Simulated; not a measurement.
TlI under changes of volume

One of the cells (36.991 Å³/atom); the others are scaled copies at fixed shape and fractional positions:

```
Tl I
1.0
     4.19800    0.00000    0.00000
     0.00000    4.19800    0.00000
     0.00000    0.00000    4.19800
Tl I
1 1
Direct
  0.00000 0.00000 0.00000
  0.50000 0.50000 0.50000
```

```yaml
Program: an electronic-structure code
Functional: r2SCAN
Potentials_or_basis: built-in PAW
Cutoff: "500 eV (not typed: the program's choice for these potentials)"
k_mesh: 6 × 6 × 6
Occupations: fermi-dirac, width 0.05 eV
Spin: no spin polarisation
```

| volume (Å³/atom) | energy over the lowest point (meV/atom) | pressure (GPa) | gap on the mesh (eV) |
| --- | --- | --- | --- |
| 34.772 | 23.97 | 2.4 | 1.72 |
| 35.511 | ? | ? | ? |
| 36.251 | 7.24 | 1.2 | 1.89 |
| 36.991 | 2.72 | 0.7 | 1.96 |
| 37.731 | 0.39 | 0.3 | 2.03 |
| 38.471 | 0.00 | -0.1 | 2.09 |
| 39.211 | 1.34 | -0.5 | 2.15 |

Q: What does the run at 35.511 Å³/atom give?

A: Energy over the lowest point 14.22 meV/atom; pressure 1.8 GPa; gap on the mesh 1.81 eV.

Worked out: A Birch-Murnaghan fit of order 3 (a polynomial in V^(-2/3)) to the other rows has its minimum at 38.26 Å³/atom with B0 = V·E''(V) = 20.0 GPa and B' = 5.1. It gives 14.22 meV/atom at 35.511 Å³/atom, against the run's 14.22, and -dE/dV = 1.8 GPa, against 1.8. A parabola through the other rows of the gap, of slope 4.01 eV per unit of ln V there, gives 1.81 eV, against the run's 1.81.

Energies are extrapolated to zero smearing.

Caveats: spin-orbit coupling is left out, which as a rule narrows the gap of such compounds by several tenths of an eV; the PAW data sets come from PBE, with cores solved anew for the run's functional, which leaves a small shift of forces and pressure.

A mesh can miss the band edges.

Timing: 7 timed runs behind this (r2SCAN single point; inputs of 2 atoms) took 3.9 to 5.4 s of wall time each (median 4.3 s), on 2 threads of Arm Neoverse N1. Launch command: `dft run input.yaml --threads 2 --pin off --max-ram 5632MiB --backend cpu --events-out ev --progress --plain --runs-dir out`. The hosts were shared, so the times are rough. The program was a development build.
